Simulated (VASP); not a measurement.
Input of a VASP 6.6.1 run:

File INCAR:

```
SYSTEM = BeH2O2
PREC = Accurate ; ENCUT = 520
EDIFF = 1E-8 ; ISMEAR = -1
SIGMA = 0.02 ; LREAL = Auto
LASPH = .TRUE. ; NELM = 100
ALGO = Fast ; ISIF = 2
LWAVE = .FALSE. ; LCHARG = .FALSE.
GGA = PE ; LEFG = .TRUE.
NBANDS = 48
```

File KPOINTS:

```
Automatic mesh
0
G
  4 4 4
  0 0 0
```

POSCAR

```
BeH2O2
1.0
    4.8363210000      0.0000000000      0.0000000000
    0.0000000000      4.8443510000      0.0000000000
    0.0000000000      0.0000000000      5.7926850000
Be H O
4 8 8
Direct
    0.5752510000      0.1717530000      0.8748160000
    0.0752510000      0.3282470000      0.1251840000
    0.9247490000      0.8282470000      0.3748160000
    0.4247490000      0.6717530000      0.6251840000
    0.4974550000      0.4132570000      0.2025940000
    0.9974550000      0.0867430000      0.7974060000
    0.0025450000      0.5867430000      0.7025940000
    0.5025450000      0.9132570000      0.2974060000
    0.6928270000      0.7543080000      0.9407550000
    0.1928270000      0.7456920000      0.0592450000
    0.8071730000      0.2456920000      0.4407550000
    0.3071730000      0.2543080000      0.5592450000
    0.4104730000      0.2661250000      0.1100340000
    0.9104730000      0.2338750000      0.8899660000
    0.0895270000      0.7338750000      0.6100340000
    0.5895270000      0.7661250000      0.3899660000
    0.5344600000      0.8334250000      0.8567610000
    0.0344600000      0.6665750000      0.1432390000
    0.9655400000      0.1665750000      0.3567610000
    0.4655400000      0.3334250000      0.6432390000
```

Potentials or basis: VASP PAW PBE potentials, release 64 (Be, H, O).

Launch:

```console
$ cat potpaw_PBE.64/Be/POTCAR potpaw_PBE.64/H/POTCAR potpaw_PBE.64/O/POTCAR > POTCAR
$ mpirun -np 1 vasp_std > vasp.out
```

(1) What does it give for the pressure?

(2) What does it give for the largest force?

Results:

(1) 0.4 GPa.

(2) 0.174 eV/Å.

Timing: the VASP run behind this (20 atoms in its input) took 10 min of wall time on one MPI rank of AMD EPYC 7571. The host was shared, so the time is rough.
